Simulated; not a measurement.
**CdCo2O4: single points about a listed cell**

Aim: see how energy, forces, stress and gap of CdCo2O4 answer to further strains and shifts, distortions that keep the symmetry. Nothing is relaxed unless a step says so.

Method: DFT PBE, scalar-relativistic, plane waves, PAW.

**1. Starting point**

The structure is cubic, space group Fd-3m (No. 227). Conventional cell: a = 8.360 Å, b = 8.360 Å, c = 8.360 Å, α = 90.00°, β = 90.00°, γ = 90.00°. Cd (site symmetry -43m) is surrounded by 4 O at 2.12 Å. Co (site symmetry -3m) has 6 O at 1.93 Å as nearest neighbours. O (site symmetry 3m) has 3 Co at 1.93 Å and 1 Cd at 2.12 Å as nearest neighbours.

Structure file:

```cif
data_structure
_symmetry_space_group_name_H-M 'Fd-3m:1'
_symmetry_Int_Tables_number 227
_cell_length_a 8.3600
_cell_length_b 8.3600
_cell_length_c 8.3600
_cell_angle_alpha 90.000
_cell_angle_beta 90.000
_cell_angle_gamma 90.000
_cell_volume 584.27
loop_
_atom_site_label
_atom_site_type_symbol
_atom_site_symmetry_multiplicity
_atom_site_Wyckoff_symbol
_atom_site_fract_x
_atom_site_fract_y
_atom_site_fract_z
_atom_site_occupancy
Cd1 Cd 8 a 0.25000 0.25000 0.25000 1
Co1 Co 16 d 0.37500 0.62500 0.37500 1
O1 O 32 e 0.39618 0.39618 0.39618 1
```

The structure comes from the Materials Project (structure only).

**2. A distortion that keeps the symmetry**

Against the listed cell: strain xx, yy, zz, yz, xz, xy = -0.3, -0.3, -0.3, +0.0, +0.0, +0.0 %; atoms moved by 0.06 Å root mean square, at most 0.08 Å.

input.yaml

```yaml
crystal:
  lattice:
    - [0.0, 4.1661522416, 4.1661522416]
    - [4.1661522416, 0.0, 4.1661522416]
    - [4.1661522416, 4.1661522416, 0.0]
  atoms:
    - { symbol: Cd, position: [0.75, 0.75, 0.75] }
    - { symbol: Cd, position: [0.5, 0.5, 0.5] }
    - { symbol: Co, position: [0.125, 0.625, 0.125] }
    - { symbol: Co, position: [0.625, 0.125, 0.125] }
    - { symbol: Co, position: [0.125, 0.125, 0.125] }
    - { symbol: Co, position: [0.125, 0.125, 0.625] }
    - { symbol: O, position: [0.8906939969, 0.8906939969, 0.8906939969] }
    - { symbol: O, position: [0.3593060031, 0.3593060031, 0.9220819907] }
    - { symbol: O, position: [0.3279180093, 0.8906939969, 0.8906939969] }
    - { symbol: O, position: [0.8906939969, 0.3279180093, 0.8906939969] }
    - { symbol: O, position: [0.3593060031, 0.3593060031, 0.3593060031] }
    - { symbol: O, position: [0.8906939969, 0.8906939969, 0.3279180093] }
    - { symbol: O, position: [0.9220819907, 0.3593060031, 0.3593060031] }
    - { symbol: O, position: [0.3593060031, 0.9220819907, 0.3593060031] }
basis:
  ecutwfc: 420
kpoints:
  mp_grid: { grid: [6, 6, 6] }
hamiltonian:
  xc: pbe
scf:
  occupations: { method: gaussian, width: 0.02 }
output:
  forces: true
  stress: true
  eigenvalues: true
```

Run with:

```bash
> dft run input.yaml --threads 2 --pin off --max-ram 3584MiB --backend cpu --events-out ev --progress --plain --runs-dir out
```

Log (excerpt; [...] marks lines left out):

```text
Warning: RAYON_NUM_THREADS=2 ignored (pool sized by the plan → 2); use --threads N
[...]
Pseudopotentials: kind: paw
Pseudopotential: Cd, paw, valence charge 20, recommended cutoff 420 eV (normal), Cd.paw
Pseudopotential: Co, paw, valence charge 17, recommended cutoff 420 eV (normal), Co.paw
Pseudopotential: O, paw, valence charge 6, recommended cutoff 420 eV (normal), O.paw
Functional definition: PBE
[...]
Crystal: 14 atoms, lattice volume = 144.622 Å³
Basis set: ecut = 420 eV, 2741 PW (Γ), exchange–correlation on 80×80×80 points (8 copies of the dense FFT grid, shifted against one another)
Bands: 94, of which v1, the nominal top of the filled ones, is band 78 counted from 1 (77 counted from 0)
Symmetry: 48 space group operations
Space group: Fd-3m (ITA 227), of the structure as read, at distance tolerance 5.2e-5 Å
k-points: 16 of 216
[...]
SCF iter   1: F=—  HF=-41546.959454 eV  |F-HF|=—  |Δ(HF+E_count)|=         —  Δρ=3.88e-3  dr2=9.08e-3  ethr=1.77e-3  ⟨swp⟩=6.3  Hψ=5070  notcnv=0  defer=8
[...]
SCF iter   8: F=-41546.961738 eV  HF=-41546.961738 eV  |F-HF|=1.67e-8  |Δ(HF+E_count)|=   1.84e-7  Δρ=8.22e-6  dr2=6.08e-8  ethr=6.41e-11  ⟨swp⟩=6.8  Hψ=5899  notcnv=0
[...]
SCF converged after 8 iterations
Free energy (F): -41546.961738 eV
[...]
E sigma→0 (E₀):  -41546.961738 eV
Fermi energy:    12.817113 eV
[...]
--- Forces (eV/Å), atoms counted from 1 ---
  atom   1  Cd     0.00000000    -0.00000000     0.00000000
  atom   2  Cd     0.00000000    -0.00000000     0.00000000
  atom   3  Co     0.00000000    -0.00000000    -0.00000000
  atom   4  Co     0.00000000     0.00000000     0.00000000
  atom   5  Co     0.00000000    -0.00000000     0.00000000
  atom   6  Co     0.00000000    -0.00000000    -0.00000000
  atom   7  O      1.41350599     1.41350599     1.41350599
  atom   8  O      1.41350599     1.41350599    -1.41350599
[...]
--- Stress (GPa, compression-positive) ---
        5.881894       0.000000       0.000000
       -0.000000       5.881894       0.000000
        0.000000       0.000000       5.881894
  P = ⅓ Tr σ = 5.8819 GPa (58.819 kbar)
--- Band table (eV; the first three rows and the last of 16) ---
[...]
```

Wall time 8.2 s (2 threads of Arm Neoverse V1, shared host); peak memory 0.56 GiB.

**3. Back to a minimum**

input.yaml: that of step 2 with these lines changed.

```diff
@@ -32 +32,5 @@
   eigenvalues: true
+relax:
+  adjacent_minimum: "off"
+  f_tol: 0.02
+  max_steps: 40
```

Run with:

```bash
> dft run input.yaml --threads 2 --pin off --max-ram 3584MiB --backend cpu --events-out ev --progress --plain --runs-dir out
```

Log (excerpt; [...] marks lines left out):

```text
Warning: output.stress: scf.convergence.dr2_threshold = 1e-7 eV (the SCF's general default) is looser than the 1.4e-9 eV advised for a printed stress (1e-10 eV for each atom of the cell: 14). What an SCF threshold leaves in a stress goes as its square root, and in the free energy as the [...]
Warning: RAYON_NUM_THREADS=2 ignored (pool sized by the plan → 2); use --threads N
[...]
[... 5 set-up lines as earlier in the session ...]
[...]
Crystal: 14 atoms, lattice volume = 144.622 Å³
Basis set: ecut = 420 eV, 2741 PW (Γ), exchange–correlation on 80×80×80 points (8 copies of the dense FFT grid, shifted against one another)
Bands: 94, of which v1, the nominal top of the filled ones, is band 78 counted from 1 (77 counted from 0)
[... 1 set-up line as earlier in the session ...]
[...]
--- Relaxed structure (4 steps of the walk, 4 accepted, 0 SCFs on fresh bases) ---
  F+E_penalty+E_count = -41547.72860766 eV   max|allowed force component| = 7.720e-3 eV/Å
  atoms:
    - { symbol: Cd, position: [0.7500000000000001, 0.7500000000000001, 0.7500000000000001] }
    - { symbol: Cd, position: [0.5, 0.5, 0.5] }
    - { symbol: Co, position: [0.125, 0.625, 0.125] }
    - { symbol: Co, position: [0.625, 0.125, 0.125] }
    - { symbol: Co, position: [0.125, 0.125, 0.125] }
    - { symbol: Co, position: [0.125, 0.125, 0.625] }
    - { symbol: O, position: [0.8961162471351353, 0.8961162471351353, 0.8961162471351353] }
    - { symbol: O, position: [0.35388375286486484, 0.35388375286486484, 0.9383487414054055] }
    - { symbol: O, position: [0.3116512585945944, 0.8961162471351353, 0.8961162471351352] }
    - { symbol: O, position: [0.8961162471351353, 0.3116512585945944, 0.8961162471351352] }
    - { symbol: O, position: [0.35388375286486484, 0.35388375286486484, 0.35388375286486484] }
    - { symbol: O, position: [0.8961162471351353, 0.8961162471351353, 0.3116512585945944] }
    - { symbol: O, position: [0.9383487414054055, 0.35388375286486484, 0.35388375286486484] }
    - { symbol: O, position: [0.35388375286486484, 0.9383487414054055, 0.35388375286486484] }
```

Run time: 32 s. Hardware: 2 threads of Arm Neoverse V1, shared host; peak memory 0.58 GiB.

Step by step:

| step | E - E(step 1) (eV/cell) | largest force component (eV/Å) |
| --- | --- | --- |
| 1 | 0.0000 | 1.4135 |
| 2 | -0.6895 | 0.4462 |
| 3 | -0.7669 | 0.0078 |
| 4 | -0.7669 | 0.0077 |

Step 1 is the start.

**4. A change within the space group**

Against the listed cell: strain xx, yy, zz, yz, xz, xy = -1.1, -1.1, -1.1, +0.0, +0.0, +0.0 %; atoms moved by 0.10 Å root mean square, at most 0.13 Å.

input.yaml

```yaml
crystal:
  lattice:
    - [0.0, 4.1358055287, 4.1358055287]
    - [4.1358055287, 0.0, 4.1358055287]
    - [4.1358055287, 4.1358055287, 0.0]
  atoms:
    - { symbol: Cd, position: [0.75, 0.75, 0.75] }
    - { symbol: Cd, position: [0.5, 0.5, 0.5] }
    - { symbol: Co, position: [0.125, 0.625, 0.125] }
    - { symbol: Co, position: [0.625, 0.125, 0.125] }
    - { symbol: Co, position: [0.125, 0.125, 0.125] }
    - { symbol: Co, position: [0.125, 0.125, 0.625] }
    - { symbol: O, position: [0.9053115052, 0.9053115052, 0.9053115052] }
    - { symbol: O, position: [0.3446884948, 0.3446884948, 0.9659345155] }
    - { symbol: O, position: [0.2840654845, 0.9053115052, 0.9053115052] }
    - { symbol: O, position: [0.9053115052, 0.2840654845, 0.9053115052] }
    - { symbol: O, position: [0.3446884948, 0.3446884948, 0.3446884948] }
    - { symbol: O, position: [0.9053115052, 0.9053115052, 0.2840654845] }
    - { symbol: O, position: [0.9659345155, 0.3446884948, 0.3446884948] }
    - { symbol: O, position: [0.3446884948, 0.9659345155, 0.3446884948] }
basis:
  ecutwfc: 420
kpoints:
  mp_grid: { grid: [6, 6, 6] }
hamiltonian:
  xc: pbe
scf:
  occupations: { method: gaussian, width: 0.02 }
output:
  forces: true
  stress: true
  eigenvalues: true
```

Run with:

```bash
> dft run input.yaml --threads 2 --pin off --max-ram 3584MiB --backend cpu --events-out ev --progress --plain --runs-dir out
```

Log (excerpt; [...] marks lines left out):

```text
Warning: RAYON_NUM_THREADS=2 ignored (pool sized by the plan → 2); use --threads N
[...]
[... 5 set-up lines as earlier in the session ...]
[...]
Crystal: 14 atoms, lattice volume = 141.485 Å³
Basis set: ecut = 420 eV, 2733 PW (Γ), exchange–correlation on 80×80×80 points (8 copies of the dense FFT grid, shifted against one another)
Bands: 94, of which v1, the nominal top of the filled ones, is band 78 counted from 1 (77 counted from 0)
[... 2 set-up lines as earlier in the session ...]
k-points: 16 of 216
[...]
SCF iter   9: F=-41545.151279 eV  HF=-41545.151279 eV  |F-HF|=7.26e-9  |Δ(HF+E_count)|=   1.49e-8  Δρ=4.66e-6  dr2=1.95e-8  ethr=6.41e-11  ⟨swp⟩=8.1  Hψ=5216  notcnv=0
[...]
SCF converged after 9 iterations
Free energy (F): -41545.151279 eV
[...]
E sigma→0 (E₀):  -41545.151279 eV
Fermi energy:    13.677924 eV
[...]
--- Forces (eV/Å), atoms counted from 1 ---
  atom   1  Cd    -0.00000000    -0.00000000     0.00000000
  atom   2  Cd     0.00000000    -0.00000000     0.00000000
  atom   3  Co     0.00000000    -0.00000000    -0.00000000
  atom   4  Co     0.00000000    -0.00000000     0.00000000
  atom   5  Co     0.00000000     0.00000000    -0.00000000
  atom   6  Co     0.00000000    -0.00000000     0.00000000
  atom   7  O     -2.61062342    -2.61062342    -2.61062342
  atom   8  O     -2.61062342    -2.61062342     2.61062342
[...]
--- Stress (GPa, compression-positive) ---
       22.540690      -0.000000       0.000000
       -0.000000      22.540690      -0.000000
        0.000000      -0.000000      22.540690
  P = ⅓ Tr σ = 22.5407 GPa (225.407 kbar)
--- Band table (eV; the first three rows and the last of 16) ---
[...]
```

Run time: 8.1 s. Hardware: 2 threads of Arm Neoverse V1, shared host; peak memory 0.56 GiB.

**5. All points side by side**

```
step                                  case  energy (meV/atom)  pressure (GPa)  largest force (eV/Å)  gap on the mesh (eV)
                  listed cell, run earlier                  0             5.0                  0.03                  0.78
   2  a distortion that keeps the symmetry              +58.7             5.9                  2.45                  0.73
   3          relaxed from the step before               +4.0             7.1                  0.01                  0.80
   4       a change within the space group             +188.1            22.5                  4.52                  0.75
```

Energies are counted from the listed cell, with the smearing taken to zero. 

In words: The listed cell carries 5.0 GPa and forces up to 0.03 eV/Å at this level, so it is not this functional's equilibrium. The comparable points lie above the listed cell. The costliest is step 4, at 188 meV/atom. Among the distorted cells of the listed formula and level the largest force, 4.52 eV/Å, comes in step 4, shared by 8 atoms. The gap stays near 0.75 eV. Relaxing from the distorted cell (step 3) gains 55 meV/atom and ends in space group Fd-3m.

The gaps are Kohn-Sham values of a semilocal functional, not quasiparticle or optical gaps. Such gaps usually fall short of the measured ones.
